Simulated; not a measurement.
## Electron–phonon coupling and T_c of In₂Pt (computed with an electronic-structure code)

Space group Fm-3m (No. 225), 3 atoms in the cell of the first input below: a = 4.505 Å, b = 4.505 Å, c = 4.505 Å, α = 60.00°, β = 60.00°, γ = 60.00°.

The structure is a measured one, not always of the ambient phase, relaxed without spin–orbit coupling to zero pressure (pressure 0.0 GPa with this functional, without spin–orbit coupling). Functional: PBEsol.

Input:

```yaml
crystal:
  lattice:
    - [0.0, 3.1855353587, 3.1855353587]
    - [3.1855353587, 0.0, 3.1855353587]
    - [3.1855353587, 3.1855353587, 0.0]
  atoms:
    - { symbol: In, position: [0.25, 0.25, 0.25] }
    - { symbol: In, position: [0.75, 0.75, 0.75] }
    - { symbol: Pt, position: [0.0, 0.0, 0.0] }
basis:
  ecutwfc: 420
  ecutrho_ratio: 4
kpoints:
  mp_grid: { grid: [10, 10, 10] }
hamiltonian:
  xc: pbesol
scf:
  occupations: { method: methfessel_paxton, width: 0.2 }
output: {}
phonons:
  supercell: [2, 2, 2]
  qpath:
    path:
      - [[0.0, 0.0, 0.0], [0.5, 0.0, 0.5], [0.625, 0.25, 0.625]]
      - [[0.375, 0.375, 0.75], [0.0, 0.0, 0.0], [0.5, 0.5, 0.5], [0.5, 0.25, 0.75], [0.5, 0.0, 0.5]]
    npoints: 6
  electrical_resistivity: { mesh: [20, 20, 20], temperatures: [50, 100, 200, 300, 500] }
  superconductivity: { mesh: [20, 20, 20], eliashberg_equations: false }
```

```bash
dft run input.yaml --threads 8 --pin off --max-ram 15360MiB --backend cpu --events-out ev --progress --plain --runs-dir out
```

Time: 77 s on 8 threads of Intel(R) Xeon(R) 6975P-C (Granite Rapids) (shared host), peak memory 5.5 GiB.

On the finest mesh λ = 0.3129, ω_log = 10.311 meV, N(E_F) = 0.573 states per eV, spin and cell. λ by mesh: 20×20×20 0.313, 10×10×10 0.317, 5×5×5 0.311.

Task: What T_c does McMillan's formula in the Allen–Dynes form give for μ* = 0.10?

Result: T_c = (ω_log/1.2) exp[−1.04(1+λ)/(λ − μ*(1+0.62λ))] = (119.65 K/1.2) × exp(−1.3654/0.1935) = 0.09 K. By mesh, finest first, the same formula gives 0.09, 0.10, 0.08 K.

```tsv
μ*	McMillan (K)	Allen–Dynes with strong-coupling factors (K)
0.08	0.19	0.19
0.10	0.09	0.09
0.12	0.03	0.03
0.13	0.02	0.02
0.14	0.01	0.01
0.16	0.00	0.00
0.20	0.00	0.00
```

Caveats: a T_c this low hangs on μ* by orders of magnitude and means in effect no superconductivity; no spin-orbit coupling, which matters for these elements; small supercell, couplings not converged in it.
